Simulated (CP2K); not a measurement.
The system is SnS.

```
Sn S
1.0
     4.61761    0.00000    0.00000
     2.30880    3.99897    0.00000
     2.30880    1.33299    3.77026
Sn S
1 1
Cartesian
  0.0000 0.0000 0.0000
  2.3088 1.3330 0.9426
```

Measurements of this composition are mostly on another form, of space group No. 62.

- Program: CP2K 2026.2
- Task: single point
- Functional: PBE
- Potentials or basis: POTENTIAL_UZH Sn GTH-PBE-q4, S GTH-PBE-q6; TZVP-MOLOPT-PBE-GTH basis
- Density cutoff: 6123 eV
- k mesh: 7 × 7 × 7
- Occupations: fermi-dirac, width 0.05 eV
- Spin: no spin polarisation

On this cell: pressure 0.6 GPa; largest force zero by symmetry; band gap on the k mesh 0.38 eV, indirect (least direct gap 0.78 eV).

The same run follows on a disturbed copy (atoms moved at random, drawn with an rms of 0.05 Å):

```
Sn S
1.0
     4.61761    0.00000    0.00000
     2.30880    3.99897    0.00000
     2.30880    1.33299    3.77026
Sn S
1 1
Cartesian
  -0.0291 0.0065 -0.0011
  2.3599 1.3246 0.9452
```

Question: What does the disturbed cell give?

Answer: The energy moves by +3.8 meV/atom; pressure 0.7 GPa; largest force 0.186 eV/Å; band gap on the k mesh 0.32 eV, indirect (least direct gap 0.78 eV).

Forces on the atoms (eV/Å):
```
Sn   0.182 -0.042  0.002
S   -0.182  0.042 -0.002
```

Stress tensor (GPa, compression positive):
```
 0.71 -0.45 -0.32
-0.45  0.56  0.06
-0.32  0.06  0.68
```

Caveats: spin-orbit coupling is left out, which moves the levels of the heavy elements; an odd mesh through Γ misses points on the zone boundary, where band edges often lie; the basis of atomic orbitals isn't converged, which shifts pressures, moduli and gaps.

Time and hardware: of two timed runs behind this (PBE single point; inputs of 2 atoms), the shorter took 16 s of wall time and the longer 20 s, on one thread of AMD EPYC 7R13 (Zen 3). Launch command: `OMP_NUM_THREADS=1 cp2k.psmp -i sns_scf.inp -o sns_scf.out`. The hosts were shared, so the times are rough.
